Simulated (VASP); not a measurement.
The system is CsI.

```xyz
2
Lattice="4.5667 0.0000 0.0000 0.0000 4.5667 0.0000 0.0000 0.0000 4.5667" Properties=species:S:1:pos:R:3 pbc="T T T"
Cs    0.0000    0.0000    0.0000
I     2.2833    2.2833    2.2833
```

| Property | Result |
| --- | --- |
| Program | VASP 6.6.1 |
| Task | single point |
| Functional | PBE |
| Potentials or basis | VASP PAW PBE potentials, release 64 (Cs_sv, I) |
| Cutoff | 520 eV |
| k mesh | 6 × 6 × 6 |
| Occupations | fermi-dirac, width 0.05 eV |
| Spin | no spin polarisation |

On this cell: pressure 0.8 GPa; largest force zero by symmetry; band gap on the k mesh 3.88 eV, indirect (least direct gap 3.96 eV).

The same run follows on a disturbed copy (atoms moved at random, drawn with an rms of 0.05 Å):

```
CELL_PARAMETERS angstrom
4.56670 0.00000 0.00000
0.00000 4.56670 0.00000
0.00000 0.00000 4.56670
ATOMIC_POSITIONS crystal
Cs 0.00359 0.99980 0.00891
I 0.50622 0.50069 0.49032
```

Problem. What does the disturbed cell give?

Solution. The energy moves by +1.5 meV/atom; pressure 0.8 GPa; largest force 0.068 eV/Å; band gap on the k mesh 3.88 eV, indirect (least direct gap 3.97 eV).

Forces on the atoms (eV/Å):
```
Cs   0.010  0.003 -0.067
I   -0.010 -0.003  0.067
```

Caveats: spin-orbit coupling is left out, which moves the levels of the heavy elements.

A k mesh can miss the band edges.

Of two timed runs behind this (PBE single point; inputs of 2 atoms), the shorter needed 15 s of wall time and the longer 91 s, on one MPI rank of Intel Xeon Platinum 8488C (Sapphire Rapids). Launch command: `mpirun -np 1 vasp_std > vasp.out`. The hosts were shared with other jobs, which can slow a run.
